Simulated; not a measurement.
Crystal: SiO2.

```
Si O
1.0
    -5.10850    3.97895    2.47825
     5.10850   -3.97895    2.47825
     5.10850    3.97895   -2.47825
Si O
4 8
Cartesian
  4.0681 -2.8378 2.4783
  1.0404 6.8167 0.0000
  6.1489 1.1412 0.0000
  -1.0404 2.8378 2.4783
  0.0000 0.0000 4.4891
  0.0000 3.9790 2.0108
  7.6628 0.6006 -0.2060
  -2.5543 3.3784 2.2722
  4.2980 -1.5167 1.5624
  5.9190 1.5167 1.5624
  5.9190 2.4623 -0.9158
  -0.8105 1.5167 1.5624
```

Base run:

- Program: an electronic-structure code
- Functional: PBE
- Potentials or basis: built-in PAW
- Cutoff: 250 eV
- Density cutoff: 1000 eV
- k mesh: 6 × 6 × 6
- Occupations: fermi-dirac, width 0.05 eV
- Spin: no spin polarisation

Its results: band gap on the k mesh 5.60 eV, indirect (least direct gap 5.85 eV); pressure 5.0 GPa; largest force 0.696 eV/Å.

Task: The run is repeated on the same cell with these changes: cutoff from 250 eV to 420 eV (not typed: the program's choice for these potentials); k mesh from 6 × 6 × 6 to 3 × 3 × 3. What comes out?

Result: Band gap on the k mesh 5.79 eV, indirect (least direct gap 6.01 eV); pressure 3.0 GPa; largest force 0.410 eV/Å.

Caveats: some runs use coarse meshes; the pressure holds a Pulay correction of +54.3 GPa for the finite cutoff (some runs); the cutoff lies under the one recommended for these potentials (some runs); odd divisions of the mesh miss points on the zone boundary, where band edges often lie, so the gap on the mesh can be too wide (some runs).

A k mesh can miss the band edges.

Run times: of two timed runs behind this (PBE single point; inputs of 12 atoms), the shorter took 2.5 s of wall time and the longer 5.5 s, on 4 threads of Arm Neoverse V1. Launch command: `dft run input.yaml --threads 4 --pin off --max-ram 11264MiB --backend cpu --events-out ev --progress --plain --runs-dir out`. The hosts were shared with other jobs. The program was a development build.
